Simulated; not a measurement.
Relaxed (100) slab cut from SiGe (space group F-43m (No. 216)); the slab's formula is Si4Ge5, its outer planes Ge (top) and Ge (bottom):

```xyz
9
Lattice="3.9180 0.0000 0.0000 0.0000 3.9180 0.0000 0.0000 0.0000 26.0817" Properties=species:S:1:pos:R:3 pbc="T T T"
Ge    0.0000    1.9590    7.4864
Si    1.9590    1.9590    8.8918
Ge    1.9590    0.0000   10.2761
Si    0.0000    0.0000   11.6545
Ge    0.0000    1.9590   13.0409
Si    1.9590    1.9590   14.4272
Ge    1.9590    0.0000   15.8056
Si    0.0000    0.0000   17.1899
Ge    0.0000    1.9590   18.5953
```

All numbers below come from DFT PBEsol, scalar-relativistic, plane waves, PAW. Cutoff 420 eV; k points 9×9×1 on the computed 9-atom cell (Γ-centred); Gaussian smearing, width 0.05 eV; no spin polarisation. The cell repeats along c with a dipole correction in the vacuum.

The potential is the smooth part; its values at the atoms depend on the PAW datasets.

(1) How does the plane-averaged electrostatic potential energy of an electron run along c, counted from the Fermi level?

Answers

(1)
```tsv
z (Å)	V (eV)
2.61	5.26
2.90	5.26
3.19	5.26
3.48	5.26
3.77	5.26
4.06	5.25
4.35	5.25
4.64	5.24
4.93	5.23
5.22	5.19
5.51	5.11
5.80	4.93
6.09	4.56
6.38	3.76
6.67	1.98
6.96	-0.75
7.24	-2.96
7.53	-3.93
7.82	-3.55
8.11	-2.84
8.40	-3.39
8.69	-4.84
8.98	-5.15
9.27	-3.97
9.56	-2.98
9.85	-3.40
10.14	-4.18
10.43	-4.19
10.72	-3.48
11.01	-3.29
11.30	-4.47
11.59	-5.59
11.88	-5.10
12.17	-3.65
12.46	-3.24
12.75	-4.00
13.04	-4.46
13.33	-4.00
13.62	-3.24
13.91	-3.65
14.20	-5.10
14.49	-5.59
14.78	-4.47
15.07	-3.29
15.36	-3.48
15.65	-4.19
15.94	-4.18
16.23	-3.40
16.52	-2.98
16.81	-3.97
17.10	-5.15
17.39	-4.84
17.68	-3.39
17.97	-2.84
18.26	-3.55
18.55	-3.93
18.84	-2.96
19.13	-0.75
19.42	1.98
19.71	3.76
20.00	4.56
20.29	4.93
20.58	5.11
20.87	5.19
21.16	5.23
21.44	5.24
21.73	5.25
22.02	5.25
22.31	5.26
22.60	5.26
22.89	5.26
23.18	5.26
23.47	5.26
```

The vacuum level lies 5.26 eV above the Fermi level.

Wall time of the runs: PBEsol cell relaxation (2 atoms), 13 s; PBEsol relaxation (9 atoms), 2.8 min. They ran on one thread (processor not recorded). Launch command: `dft run input.yaml --threads 1 --pin off --max-ram 3072MiB --backend cpu --events-out ev --progress --plain --runs-dir out`. Each time covers all that its run computed. The program was a development build.
